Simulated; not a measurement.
The calculation used an electronic-structure code, DFT PBE, scalar-relativistic, plane waves, PAW. All cells share a 420 eV cutoff and Γ-centred k meshes spaced at most about 0.3 Å⁻¹ (about 0.25 or finer for metals, 2π included). No spin polarisation.

Each guess is relaxed in cell and atoms at zero pressure, on a coarse mesh first where it starts far from rest and then on a converged one. The steps can't lower the symmetry of the start, but it can rise. Energies are static (0 K, no zero-point motion).

Two unrelaxed guesses for LiSi:

A.

```
Li Si
1.0
     3.34871    0.00000    0.00000
    -1.67435    2.90007    0.00000
     0.00000    0.00000   12.68879
Li Si
3 3
Direct
  0.33333 0.66667 0.16313
  0.00000 0.00000 0.36545
  0.00000 0.00000 0.69172
  0.00000 0.00000 0.00000
  0.66667 0.33333 0.52858
  0.33333 0.66667 0.85485
```

B.

```
Li Si
1.0
     7.50881    0.00000    0.00000
     0.00000    3.47455    0.00000
     0.00000    0.00000    4.36223
Li Si
4 4
Direct
  0.05650 0.75000 0.84995
  0.44350 0.25000 0.34995
  0.55650 0.75000 0.65005
  0.94350 0.25000 0.15005
  0.15428 0.25000 0.53118
  0.34572 0.75000 0.03118
  0.65428 0.25000 0.96882
  0.84572 0.75000 0.46882
```

Question: Which guess leads to the lower structure, and by how much?

Answer: B ends lower, by 205 meV/atom. A: P3m1 at 20.5 Å³/atom → P3m1 at 15.3 Å³/atom; B: Pnma at 14.2 Å³/atom → Cmcm (CrB type) at 17.3 Å³/atom. Counting Si atoms around Li (those within 1.25 times the shortest such distance or 1.15 times the sum of covalent radii; a slash parts the counts of unlike sites), the end of A has Li 3/6 and the end of B has Li 7. The end of B holds Si–Si chains (shortest 2.33 Å); in the end of A the shortest Si–Si distance is 2.58 Å, near bonding range too. End of A. Conventional cell: a = 2.853 Å, c = 12.989 Å. Around Li on its first site lie 3 Si at 2.66 Å, 6 Li at 2.85 Å and 3 Li at 3.07 Å; around Li on its second site lie 3 Si at 2.63 Å, 6 Li at 2.85 Å and 3 Li at 3.07 Å; around Si on its first site lie 3 Si at 2.58 Å, 3 Li at 2.66 Å and 6 Si at 2.85 Å; 3 more sites not described. End of B. Conventional cell: a = 4.004 Å, b = 9.313 Å, c = 3.702 Å. Li is surrounded by 7 Si at 2.66–2.83 Å; Si has 2 Si at 2.33 Å and 7 Li at 2.66–2.83 Å.

Ends held by symmetry can be saddle points. Neither end is the lowest form computed: that has space group I4_1/a (No. 88), is reached from a measured cell (COD) and lies 79 meV/atom below the better end. Some types were kept out of the candidates beforehand, so the set may lack a known form.
